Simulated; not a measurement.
# HfTe2: the cost of one run

Program: an electronic-structure code. Level of theory: DFT PBEsol, scalar-relativistic, plane waves, PAW. These are calculated values, not measurements.

1 further run of the same task is left out (it didn't finish).

## (1) The starting structure

Symmetry: P-3m1, No. 164, trigonal system. Conventional cell: a = 3.992 Å, b = 3.992 Å, c = 7.032 Å, α = 90.00°, β = 90.00°, γ = 120.00°. Around Hf (site symmetry -3m) lie 6 Te at 2.89 Å. Te (site symmetry 3m) is surrounded by 3 Hf at 2.89 Å.

Coordinates:

```cif
data_structure
_symmetry_space_group_name_H-M 'P-3m1'
_symmetry_Int_Tables_number 164
_cell_length_a 3.9924
_cell_length_b 3.9924
_cell_length_c 7.0324
_cell_angle_alpha 90.000
_cell_angle_beta 90.000
_cell_angle_gamma 120.000
_cell_volume 97.07
loop_
_atom_site_label
_atom_site_type_symbol
_atom_site_symmetry_multiplicity
_atom_site_Wyckoff_symbol
_atom_site_fract_x
_atom_site_fract_y
_atom_site_fract_z
_atom_site_occupancy
Hf1 Hf 1 a 0.00000 0.00000 0.00000 1
Te1 Te 2 d 0.33333 0.66667 0.24730 1
```

Source of the structure: the Materials Project (structure only).

(A quick probe on a coarse mesh, which set the mesh and smearing, is not shown.)

## (3) Full relaxation

input.yaml reads:

```yaml
crystal:
  lattice:
    - [3.9924001523, 0.0, 0.0]
    - [-1.9962000762, 3.457519954, 0.0]
    - [0.0, 0.0, 7.03236271]
  atoms:
    - { symbol: Hf, position: [0.0, 0.0, 0.0] }
    - { symbol: Te, position: [0.33333333, 0.66666667, 0.24730065] }
    - { symbol: Te, position: [0.66666667, 0.33333333, 0.75269935] }
basis:
  ecutwfc: 420
kpoints:
  mp_grid: { grid: [12, 12, 6] }
hamiltonian:
  xc: pbesol
  pseudopotentials: { kind: paw, paw: { folder: soft_1 } }
scf:
  occupations: { method: gaussian, width: 0.1 }
output:
  forces: true
  stress: true
  eigenvalues: true
relax:
  adjacent_minimum: "off"
  f_tol: 0.005
  max_steps: 80
  cell: { stress_tol: 0.05 }
```

Launch:

```
> dft run input.yaml --threads 1 --pin off --max-ram 2048MiB --backend cpu --events-out ev --progress --plain --runs-dir out
```

**Question.** How long does this run take on 1 thread of Arm Neoverse N1, shared host, and how much memory does it need?

About 4.6 min, with a peak of 0.53 GiB.
